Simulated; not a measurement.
# RbNbCl6 — ³⁵Cl NMR of the central transition

Cell: a Materials Project structure (computed, not necessarily an observed phase), taken as it stands.

Space group C2/c (No. 15); a = 12.0882, b = 6.2777, c = 12.2077 Å, β = 101.71°.

```
site  Wyckoff  site symmetry       x       y       z
  Rb       4e              2  0.5000  0.3934  0.7500
  Nb       4c             -1  0.2500  0.7500  0.5000
 Cl5       8f              1  0.4205  0.8954  0.6055
 Cl9       8f              1  0.7141  0.0854  0.6647
Cl13       8f              1  0.1486  0.9429  0.0366
```

One atom of each set is listed; the run and its k-mesh use a cell of 16 atoms with edges of 6.81, 6.81, 12.21 Å.

Level of theory: DFT, PBE, plane waves and PAW, scalar-relativistic, 420 eV cutoff, Γ-centred 5×5×3 k-points, Fermi–Dirac smearing 0.02 eV.

³⁵Cl has I = 3/2 and Q = -81.12 mb (Pyykkö 2018); at 14.1 T its Larmor frequency is ν₀ = 58.9 MHz. Only the quadrupole interaction is simulated: positions count from each site's isotropic chemical shift, and shift anisotropy, dipolar and J coupling are left out.

Question: What does the ³⁵Cl spectrum (static powder) show for each site?

Answer: 

```tsv
site	first shell	C_Q (MHz)	η	P_Q (MHz)	δ_QIS (ppm)	breadth (kHz)
Cl5	1 Nb at 2.38 Å	-15.6	0.15	15.7	-1771	609
Cl9	1 Nb at 2.38 Å	-14.5	0.29	14.7	-1554	585
Cl13	1 Nb at 2.37 Å	-14.0	0.16	14.0	-1416	492
```

δ_QIS = −(ν_Q²/30ν₀²)[I(I+1) − 3/4](1 + η²/3) × 10⁶ ppm with ν_Q = 3|C_Q|/[2I(2I−1)]; it falls as 1/B₀² in ppm, and the breadth as 1/B₀ in kHz.

At Cl5, Cl9 and Cl13 V_zz points along its bond to Nb (within 3°) in each case.

Without spin–orbit coupling (the program notes it for Nb) the gradients can shift by some per cent, and by up to a factor of two, as the program warns.

Hardware: 1 thread of Intel Xeon Platinum 8488C (Sapphire Rapids) (x86_64; 2 cores open to the job, memory cap 2.5 GiB, no GPU), a shared host with a load of 0.2 a core. Wall time 43 s, CPU time 43 s, peak memory 1.1 GiB.
